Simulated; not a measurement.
**Cu interstitial in GaP**

Level of theory: DFT PBE, scalar-relativistic, plane waves, PAW. (420 eV cutoff, 2×2×2 k-mesh, shifted by half a step, Gaussian smearing of 0.01 eV, collinear spin)

Host crystal, relaxed:

```
CELL_PARAMETERS angstrom
3.88110 0.00000 0.00000
-1.94055 3.36113 0.00000
0.00000 0.00000 6.39383
ATOMIC_POSITIONS crystal
Ga 0.66667 0.33333 0.49995
Ga 0.33333 0.66667 0.99995
P 0.66667 0.33333 0.87405
P 0.33333 0.66667 0.37405
```

Supercell of 48 atoms, rows in host cell vectors: 2 0 -1; -2 -2 -1; 0 2 -1. Atoms relax at the host's cell, keeping the symmetry that the supercell leaves at the site. The cell is small, so energies carry finite-size errors of tenths of an eV. The host's Kohn–Sham gap is 1.29 eV. Atoms are taken from and returned to the elements' standard states. Charged cells are corrected for image charges with the computed static dielectric tensor (mean 12.4) and aligned with the host's potential at far atoms (alignment terms reach 0.21 eV). No band-filling term is added, and the Fermi level counts from the host's valence band top.

Starting moments were lost in some runs.

Defect: Cu interstitial at (0.000, 0.000, 0.179) of the host cell.

**Question.** What is the formation energy of the neutral defect?

**Answer.** 2.21 eV.

**Question.** Does the neutral defect carry a moment, and how do its surroundings relax?

**Answer.** It changes the cell's moment by 0.50 μB (a fraction, from partly filled bands). The nearest neighbours before are 3 Ga at 2.52 Å, 3 P at 2.57 Å, 3 P at 2.97 Å; after relaxation the atoms near the site are 3 P at 2.37 Å, 3 Ga at 2.74 Å, 3 Ga at 2.82 Å; the largest move is 0.58 Å.

**Question.** Charges +1, 0 were computed. Which is stable where in the gap?

**Answer.** Among the charges computed the stable one is +1 at the valence band top, changing to 0 at 1.15 eV. In charge 0 the cell has partly filled bands: a level of the defect may be part filled, the carrier may sit in the host's bands, or levels may cross between the k points, so transitions that involve it are doubtful. Other sites of the defect weren't tried. Levels between neighbouring charges: (+1/0) 1.15 eV.

Run times: 5 of the runs behind this needed 5.4 s to 4.9 min of wall time each (median 14 s), on 1 to 4 threads of Intel Xeon 6975P-C (Granite Rapids), where recorded. For example: PBE single point (48 atoms), 14 s on 4 threads; PBE relaxation (49 atoms), 4.9 min on 4 threads. Launch command of the longest: `dft run input.yaml --threads 4 --pin off --max-ram 10240MiB --backend cpu --events-out ev --progress --plain --runs-dir out`. Each time covers all that its run computed. Some machines were shared, and the program was a development build.
